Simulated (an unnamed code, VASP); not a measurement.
# Two plane-wave programs on ScAl

```
CELL_PARAMETERS angstrom
3.37035 0.00000 0.00000
0.00000 3.37035 0.00000
0.00000 0.00000 3.37035
ATOMIC_POSITIONS crystal
Sc 0.50000 0.50000 0.50000
Al 0.00000 0.00000 0.00000
```

The cell comes from a database or a generator and needn't be the stable form of this composition.

Alike in both runs: task single point; functional PBE; k mesh 6 × 6 × 6; occupations gaussian, width 0.1 eV; no spin polarisation.

|  | VASP | unnamed code |
| --- | --- | --- |
| version | VASP 6.6.1 | unnamed code |
| potentials or method | VASP PAW PBE potentials, release 64 (Sc_sv, Al) | scalar-relativistic, plane waves, PAW |
| plane-wave cutoff (eV) | 520 | 420 |
| valence electrons in the cell | 14 | 14 |

VASP gave:

```
gap on the k mesh at the Fermi level (eV) : none
pressure (GPa)                            : 0.7
```

**Question.** Estimate the unnamed code's values.

**Answer.** gap on the k mesh at the Fermi level (eV): none; pressure (GPa): 0.6.

A gap of «none» marks a metal or a gap that the smearing closes.

Time and hardware:

- unnamed code: 2.1 s of wall time on 2 threads of an AMD EPYC 7R43 (Zen 3), started by `dft run input.yaml --threads 2 --pin off --max-ram 7168MiB --backend cpu --events-out ev --progress --plain --runs-dir out`.

Each run was timed once on a shared host, so it is rough. A time includes anything else that the run computed. The unnamed code was a development build.
